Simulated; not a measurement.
# SiGe: the cell at several levels of theory

One table from this session's results is given with a row withheld; the runs are named, their logs left out.

The runs shown are made with an electronic-structure code. PAW datasets, plane waves, zero pressure. Calculated at 0 K for a non-magnetic cell.

**Starting point**

The symmetry is F-43m (No. 216, cubic); a = 5.543 Å in the conventional setting, 21.29 Å³ an atom. Si has 4 Ge at 2.40 Å; Ge has 4 Si at 2.40 Å.

Coordinates:

```cif
data_structure
_symmetry_space_group_name_H-M 'P 1'
_symmetry_Int_Tables_number 1
_cell_length_a 3.9194
_cell_length_b 3.9194
_cell_length_c 3.9194
_cell_angle_alpha 60.000
_cell_angle_beta 60.000
_cell_angle_gamma 60.000
_cell_volume 42.58
loop_
_atom_site_label
_atom_site_type_symbol
_atom_site_fract_x
_atom_site_fract_y
_atom_site_fract_z
_atom_site_occupancy
Si1 Si 0.00000 0.00000 0.00000 1
Ge1 Ge 0.75000 0.75000 0.75000 1
```

Set-up of the first run:

Contents of input.yaml:

```yaml
crystal:
  lattice:
    - [0.0, 2.77146216, 2.77146216]
    - [2.77146216, 0.0, 2.77146216]
    - [2.77146216, 2.77146216, 0.0]
  atoms:
    - { symbol: Si, position: [0.0, 0.0, 0.0] }
    - { symbol: Ge, position: [0.75, 0.75, 0.75] }
kpoints:
  mp_grid: { grid: [8, 8, 8] }
hamiltonian:
  xc: pbe
scf:
  occupations: { method: fermi_dirac, width: 0.02 }
relax:
  f_tol: 0.005
  cell: {}
output:
  write_density: true
  write_potential: true
  elf: true
  volumetric_format: npy
```

Started as:

```sh
$ dft run input.yaml --threads 2 --pin off --max-ram 2211MiB --backend cpu --events-out ev --progress --plain --runs-dir out
```

Steps of the session up to this table: Relaxation with PBE; Relaxing with r2SCAN; PBEsol: cell and atoms; Relaxation with LDA; Relaxation with HSE06.

One table of the session follows, with a row left open; its other results are not shown here.

```
 level  a (Å)  volume (Å³/atom)
   PBE  5.598            21.931
r2SCAN  5.545            21.308
PBEsol  5.539            21.245
   LDA      ?                 ?
 HSE06  5.550            21.372
```

Q: Estimate the row for LDA from the others.

The run gave: a (Å): 5.497; volume (Å³/atom): 20.766. In the column «a (Å)» it is the lowest.

**Reading.** The first relaxation changed the volume by +3.0 % from the start. LDA gives the smallest cell and PBE the largest; they differ by 5.6 % in volume, a mean of 1.8 % in length. The meshes differ: PBE 8×8×8, r2SCAN 8×8×8, PBEsol 8×8×8, LDA 8×8×8, HSE06 6×6×6.

Wall time of the runs with 2 atoms in the input: PBEsol relaxation, 5.1 s; PBE relaxation, 6.1 s; LDA relaxation, 6.1 s; r2SCAN relaxation, 12 s; HSE06 relaxation, 85 s. They ran on 2 threads of Arm Neoverse N1. The times give a sense of scale, and aren't a controlled comparison. The hosts were shared, and the program was a development build.
